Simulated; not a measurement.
**WS2 with Sb replacing W: Gradients around a point defect**

Defect: Sb replacing W, cell charge -1, 24 atoms; a supercell of WS2 (space group P6_3/mmc) built from a structure deposited in the COD, with the ions relaxed around the defect (PBE).

Space group P-6m2 (No. 187); a = 6.3600, c = 12.5000 Å, γ = 120.00°.

| site | Wyckoff | site symmetry | x | y | z |
| --- | --- | --- | --- | --- | --- |
| Sb | 1a | -6m2 | 0.0000 | 0.0000 | 0.0000 |
| W2 | 3j | mm2 | 0.0026 | 0.5013 | 0.0000 |
| W5 | 3k | mm2 | 0.1669 | 0.8331 | 0.5000 |
| W8 | 1f | -6m2 | 0.6667 | 0.3333 | 0.5000 |
| S9 | 2g | 3m. | 0.0000 | 0.0000 | 0.3744 |
| S10 | 6n | .m. | 0.0001 | 0.5000 | 0.3741 |
| S13 | 6n | .m. | 0.1757 | 0.8243 | 0.8702 |
| S16 | 2i | 3m. | 0.6667 | 0.3333 | 0.8767 |

One atom of each set is listed.

All values are calculated (DFT, PBE, plane waves and PAW, scalar-relativistic, 420 eV cutoff, Γ-centred 4×4×2 k-points, Fermi–Dirac smearing 0.01 eV, cell charge -1), not measured.

Conventions: |V_zz| ≥ |V_yy| ≥ |V_xx|, η = (V_xx − V_yy)/V_zz, C_Q = eQV_zz/h.

Moments used: Q(121Sb) = -543.0 mb; Q(33S) = -69.40 mb. A dash for C_Q marks nuclei without such a moment.

The last gradient column comes from a run on the pure host: its own cell of 6 atoms at the same lattice, PBE, 12×12×3 k-points, ions relaxed with PBE. Small differences can come from the two k-meshes.

Task: What gradients do the nuclei at and around the defect feel?

Result: The run is not spin-polarised.

| site | atoms alike | distance (Å) | to the next image (Å) | V_zz (10²¹ V/m²) | η | C_Q (MHz) | V_zz (η) in the pure host |
| --- | --- | --- | --- | --- | --- | --- | --- |
| Sb | 1 | 0.00 | 6.36 | -5.00 | 0.00 | 65.6 | W -17.56 (0.00) |
| S13 | 6 | 2.53 | 5.05 | -2.29 | 0.18 | 3.83 | -4.57 (0.00) |
| W2 | 3 | 3.18 | 3.18 | -13.01 | 0.88 | – | -17.56 (0.00) |
| S16 | 2 | 3.98 | 3.98 | -4.27 | 0.00 | 7.17 | -4.57 (0.00) |
| S9 | 2 | 4.68 | 7.82 | -4.77 | 0.00 | 8.00 | -4.57 (0.00) |
| S10 | 6 | 5.65 | 5.65 | -4.44 | 0.02 | 7.45 | -4.57 (0.00) |
| W8 | 1 | 7.25 | 7.25 | -17.15 | 0.00 | – | -17.56 (0.00) |

The nearest sites are listed, then the nearest (where missing) and the farthest of each element: 7 of 8 sites, with |V_zz| up to 17.58 on the others.

Against the pure host, among the host's own atoms, the gradient tensor moves most on W2 at 3.18 Å, by 8.02 along its most changed direction (V_zz from -17.56 to -13.01); on W8, the farthest listed (7.25 Å), it moves by 0.40. On S13 the largest value lies along another axis than in the host, so the two V_zz can't be compared directly.

The impurity has 6 S at 2.53 Å.

The defect repeats with the cell of 24 atoms, so it feels its images. W2, S16, S10 and W8 lie about as near to a second image as to the first, so V_zz and η there (zeros too) aren't those beside a lone defect. The relaxation keeps the site symmetry -6m2 of the start, so the impurity can't leave its site; a start off the site could end lower. The gap on the mesh is only 0.18 eV, so the electronic state itself may be unsound. A uniform background compensates the cell's charge. Without spin–orbit coupling the gradients at and beside W can be off by some per cent, at some sites by far more. With these PAW files V_zz is typically within 2 to 3 % of all-electron values, but misses above 10 % occur on Sb. The cell keeps the host's lattice, and with the defect in it the PBE pressure is 5 GPa (in a charged cell this depends on the convention for the mean potential). Where η is near 1 the sign of V_zz means little.

Run times: of two timed runs behind this (inputs of 6 to 24 atoms), the shorter needed 1.9 min of wall time and the longer 3.3 min, on one thread of Arm Neoverse N1 or Arm Neoverse V2. Launch command: `dft run input.yaml --threads 1 --pin off --max-ram 3072MiB --backend cpu --events-out ev --progress --plain --runs-dir out`. The machines were shared with other jobs. The program was a development build.
